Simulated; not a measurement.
The calculation used an electronic-structure code, DFT, PBE, PAW with the program's default frozen-core files, scalar-relativistic.

Each compound is held at the geometry listed; prototypes and MP cells needn't be known phases (conventional cell, sites, settings):

BaN2: C2/c, a = 7.17 Å, b = 4.40 Å, c = 7.24 Å, α = 90.00°, β = 104.88°, γ = 90.00°; Ba 4e (0.500 0.700 0.250), N 8f (0.297 0.146 0.045); COD 4327589, measured; 7×7×4 k mesh, smearing 0.03 eV, no spin
TaN: P-6m2, a = 2.94 Å, b = 2.94 Å, c = 2.88 Å, α = 90.00°, β = 90.00°, γ = 120.00°; Ta 1b (0.000 0.000 0.500), N 1e (0.667 0.333 0.000); COD 1538016, reported; 12×12×10 k mesh, smearing 0.02 eV, no spin
Cu3N: Pm-3m, a = 3.81 Å, b = 3.81 Å, c = 3.81 Å, α = 90.00°, β = 90.00°, γ = 90.00°; Cu 3d (0.500 0.000 0.000), N 1a (0.000 0.000 0.000); COD 1536894, reported; 10×10×10 k mesh, smearing 0.08 eV, no spin
Na3N: Pm-3m, a = 4.72 Å, b = 4.72 Å, c = 4.72 Å, α = 90.00°, β = 90.00°, γ = 90.00°; Na 3d (0.500 0.000 0.000), N 1a (0.000 0.000 0.000); COD 4308277, measured; 7×7×7 k mesh, smearing 0.02 eV, no spin

Semilocal functionals give too small gaps and can close them; gaps under 0.4 eV may also close off the mesh.

No spin–orbit coupling, which matters for the heavy atoms here.

The table gives the Bader charge on N.

```
    compound   charge      gap
 BaN2 (C2/c)  -0.66 e     none
 TaN (P-6m2)  -1.60 e     none
Cu3N (Pm-3m)  -1.31 e  0.19 eV
Na3N (Pm-3m)  -2.07 e     none
```

Time and hardware: 4 timed runs behind this (inputs of 2 to 6 atoms) took 19 to 32 s of wall time each, on 1 to 2 threads of Arm Neoverse V2 (where recorded). Launch command of the longest: `dft run input.yaml --threads 1 --pin off --max-ram 3072MiB --backend cpu --events-out ev --progress --plain --runs-dir out`. Some hosts were shared, so the times are rough. The program was a development build.
